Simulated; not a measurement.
LaYO3: what each run costs

Cell: 20 atoms, space group Pnma, a = 6.124 Å, b = 8.611 Å, c = 5.916 Å, α = 90.00°, β = 90.00°, γ = 90.00°.

All runs are DFT with the program on 1 thread of Intel Xeon Platinum 8488C (Sapphire Rapids) (x86_64; 64 cores open to the job, memory cap 2.5 GiB, no GPU), a shared host.

(1) Rank the runs by wall time, shortest first.
A. single point, r2SCAN, 500 eV, 4×3×4 k-points, smearing 0.02 eV
B. single point, PBE, 300 eV, 4×3×4 k-points, smearing 0.02 eV
C. single point, PBE, 420 eV, 4×3×4 k-points, smearing 0.02 eV

## Answers

(1) B (38 s, 0.78 GiB), C (63 s, 0.99 GiB), A (1.8 min, 1.4 GiB).
